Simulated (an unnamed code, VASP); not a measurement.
# AlN in VASP and in the unnamed code

```
CELL_PARAMETERS angstrom
3.13233 0.00000 0.00000
-1.56617 2.71268 0.00000
0.00000 0.00000 5.02252
ATOMIC_POSITIONS crystal
Al 0.33333 0.66667 0.99735
Al 0.66667 0.33333 0.49735
N 0.33333 0.66667 0.37865
N 0.66667 0.33333 0.87865
```

Alike in both runs: functional PBE; k mesh 6 × 6 × 4; occupations gaussian, width 0.1 eV; no spin polarisation.

The unnamed code relaxed the structure, and its values are those at the end. VASP's run is a single point on that final structure, the one shown.

```csv
,VASP,unnamed code
version,VASP 6.6.1,unnamed code
potentials or method,"VASP PAW PBE potentials, release 64 (Al, N)","scalar-relativistic, plane waves, PAW"
plane-wave cutoff (eV),520,420
valence electrons in the cell,16,16
```

The unnamed code gave:

- gap on the k mesh at the Fermi level (eV): 4.02
- least direct gap on the mesh (eV): 4.02
- pressure (GPa): -0.4
- rms of the force components (eV/Å): 0.007

Which values does VASP return?

gap on the k mesh at the Fermi level (eV): 4.03; least direct gap on the mesh (eV): 4.03; pressure (GPa): -0.7; rms of the force components (eV/Å): 0.006.

Run times:

- unnamed code: 9.1 s of wall time on 1 thread of an Intel Xeon Platinum 8488C (Sapphire Rapids), started by `dft run input.yaml --threads 1 --pin off --max-ram 2560MiB --backend cpu --events-out ev --progress --plain --runs-dir out`.

Each time is that of a single run on a shared host, so it is rough. The unnamed code's time covers its whole relaxation, of 7 steps. The unnamed code was a development build. These times show the scale of the cost.
